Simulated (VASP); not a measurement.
Set up this calculation in VASP 6.6.1, as the native input.

```yaml
Task: atomic charges
Functional: PBE
Potentials_or_basis: VASP PAW PBE potentials, release 64 (Cd, O)
Cutoff: 520 eV
k_mesh: 8 × 8 × 5
Occupations: gaussian, width 0.02 eV
Spin: no spin polarisation
Further_INCAR_settings: ALGO = Fast; EDIFF = 1e-06
```

The structure of CdO lies in POSCAR:

```
CdO
1.0
    3.6438946123      0.0000000000      0.0000000000
   -1.8219473062      3.1557053030      0.0000000000
    0.0000000000      0.0000000000      5.7284941100
Cd O
2 2
Direct
    0.3333333333      0.6666666667      0.9986615200
    0.6666666667      0.3333333333      0.4986615200
    0.3333333333      0.6666666667      0.3862384800
    0.6666666667      0.3333333333      0.8862384800
```

Measurements of this composition are mostly on another form, of space group No. 225.

The input as run:

INCAR

```
PREC     = Accurate       # precision mode
ENCUT    = 520            # plane-wave cutoff, eV
EDIFF    = 1E-6           # SCF threshold, eV
ISMEAR   = 0              # smearing method
SIGMA    = 0.02           # smearing width, eV
LREAL    = F              # projectors in reciprocal space
LASPH    = T              # aspherical terms in the spheres
NELM     = 80             # most SCF steps
ALGO     = Fast           # electronic algorithm
ISIF     = 2              # what is computed and relaxed
LWAVE    = F              # write WAVECAR
LCHARG   = T              # write CHGCAR
GGA      = PE             # functional
LORBIT   = 11             # projections on sites
LELF     = T              # ELF
LVHAR    = T
```

KPOINTS

```
regular mesh
0
Gamma
  8 8 5
```

Potentials or basis: VASP PAW PBE potentials, release 64 (Cd, O).

The run is started by

```console
$ cat potpaw_PBE.64/Cd/POTCAR potpaw_PBE.64/O/POTCAR > POTCAR
$ mpirun -np 1 vasp_std > vasp.out
```

It gave:

The pressure is 3.8 GPa and the largest force is 0.010 eV/Å. The band gap on the k mesh is none (metal or under the smearing width) and the valence electrons inside the program's atomic spheres are Cd 10.29; O 4.93.

It took 20 s on 1 thread of Intel(R) Xeon(R) 6975P-C (Granite Rapids) (shared host), peak memory 0.2 GiB.
